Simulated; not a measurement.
Level of theory: DFT PBE, scalar-relativistic, plane waves, PAW. All cells share a 420 eV cutoff and Γ-centred k meshes spaced at most about 0.3 Å⁻¹ (about 0.25 or finer for metals, 2π included). No spin polarisation.

Temperature and zero-point effects are left out.

Two forms of Cr2B3 were relaxed alike.

1. Space group Pmc2_1 (No. 26), orthorhombic, a = 3.587 Å, b = 7.203 Å, c = 3.913 Å. Around Cr on its first site lie 2 B at 2.08 Å, 4 B at 2.24 Å and 3 Cr at 2.35–2.37 Å; Cr on its second site has 6 B at 2.08–2.13 Å and 3 Cr at 2.28–2.37 Å; B on its first site has 3 B at 1.81–1.91 Å, 2 Cr at 2.08 Å and 2 Cr at 2.24 Å; B on its second site is surrounded by 1 B at 1.81 Å, 2 B at 2.03 Å, 2 Cr at 2.08 Å and 2 Cr at 2.24 Å; B on its third site has 4 B at 1.91–1.96 Å and 4 Cr at 2.12–2.13 Å.

2. Space group P-3m1 (No. 164), trigonal, a = 3.528 Å, c = 4.102 Å. Cr is surrounded by 5 B at 2.04–2.06 Å and 3 B at 2.25 Å; B on a site of symmetry -3m is surrounded by 6 Cr at 2.25 Å and 6 B at 2.31 Å; B on a site of symmetry 3m is surrounded by 5 Cr at 2.04–2.06 Å and 3 B at 2.31 Å.

Question: Which form is favoured at zero pressure, and by what margin per atom?

Answer: Cell 1 is lower, by 35 meV/atom. Cell 1 has space group Pmc2_1 (No. 26), 10.1 Å³/atom and no gap on its mesh; cell 2 has space group P-3m1 (No. 164), 8.8 Å³/atom and no gap. Counting B atoms around Cr (those within 1.25 times the shortest such distance or 1.15 times the sum of covalent radii, 1.27 where that leaves under three; a plus sign parts nearer from farther groups), cell 1 has Cr 6 and cell 2 has Cr 5+3. Cell 1 holds B–B nets (shortest 1.81 Å); in cell 2 the shortest B–B distance is 2.31 Å. The lower one is the more open, so pressure narrows the difference. Even the lower one lies +0.24 eV/atom against the reference forms of the elements (uncorrected), so neither is stable at this level. Origin: cell 1, invented, then shaken at random and relaxed again; cell 2, invented. The lowest form computed isn't among them: it has space group Cmcm (No. 63), 7.8 Å³/atom, is reached from a cell as deposited in COD and lies 0.68 eV/atom below the best shown.

A magnetic state wasn't ruled out in cells without spin, among them Pmc2_1, P-3m1. Cells relaxed within their symmetry can be saddle points. Some candidate types were left out of the draw beforehand, so a known form may be missing.
